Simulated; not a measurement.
Si2H2O5: field gradients at two levels of theory

Cell: a computed structure from the Materials Project (it need not be an observed phase), taken as it stands.

```xyz
18
Lattice="8.5020 -2.8616 0.0000 8.5020 2.8616 0.0000 -1.3183 0.0000 5.0531" Properties=species:S:1:pos:R:3 pbc="T T T"
Si   10.5623   -0.9189    2.3969
Si    5.0092    0.8768    3.1714
Si    5.6683   -0.8768    0.6449
Si    9.9032    0.9189    4.9235
H     1.1126    0.1658    1.3754
H    14.6147   -0.3296    4.1619
H    15.2739    0.3296    1.6353
H     0.4535   -0.1658    3.9019
O     3.5252    1.3005    2.6655
O     4.1844   -1.3005    0.1390
O     9.9989   -0.1069    3.6747
O     4.9506    0.1911    4.6397
O     5.6098   -0.1911    2.1131
O    10.6580    0.1069    1.1481
O     9.4756   -2.1297    2.1687
O     6.0094    2.1725    3.2512
O     6.6685   -2.1725    0.7247
O     8.8164    2.1297    4.6952
```

Sites (sets of like atoms) are named by element and the number of their first atom in this list.

First run. The numbers come from a DFT calculation (PBE, plane waves and PAW, scalar-relativistic, 420 eV cutoff, Γ-centred 5×5×5 k-points, Fermi–Dirac smearing 0.02 eV).

```tsv
site	atom	V_zz (10²¹ V/m²)	η
Si1	1	-1.15	0.11
Si2	2	-1.34	0.10
H5	5	3.60	0.07
H6	6	3.66	0.09
O9	9	10.31	0.07
O11	11	10.27	0.00
O12	12	9.84	0.11
O15	15	11.77	0.76
O16	16	11.96	0.77
```

Second run. The same atoms and settings, except that the functional is r2SCAN and the cutoff is 500 eV.

Task: Given the first result, estimate the second.

Result: 

```csv
site,atom,V_zz,η,change of V_zz
Si1,1,-1.12,0.12,+0.03
Si2,2,-1.32,0.13,+0.02
H5,5,3.52,0.07,-0.08
H6,6,3.57,0.09,-0.09
O9,9,10.17,0.08,-0.14
O11,11,10.16,0.00,-0.11
O12,12,9.73,0.11,-0.11
O15,15,12.04,0.73,+0.27
O16,16,12.24,0.74,+0.28
```

The largest change of V_zz is on O16, from 11.96 to 12.24. In per cent, |V_zz| changes by -2 to -1 on Si, -2 on H, -1 to +2 on O (all sites that start above 0.5).

For the first run: The largest force is 0.3 eV/Å, so the atoms aren't at the calculated equilibrium and relaxing them would move these values.
For the second run: The largest force is 0.6 eV/Å, so the atoms aren't at the calculated equilibrium and relaxing them would move these values.

Timing: of two timed runs behind this (inputs of 18 atoms), the shorter took 73 s of wall time and the longer 2.4 min, on one thread of Arm Neoverse V2. Launch command: `dft run input.yaml --threads 1 --pin off --max-ram 2560MiB --backend cpu --events-out ev --progress --plain --runs-dir out`. The hosts were shared, so the times are rough. The program was a development build.
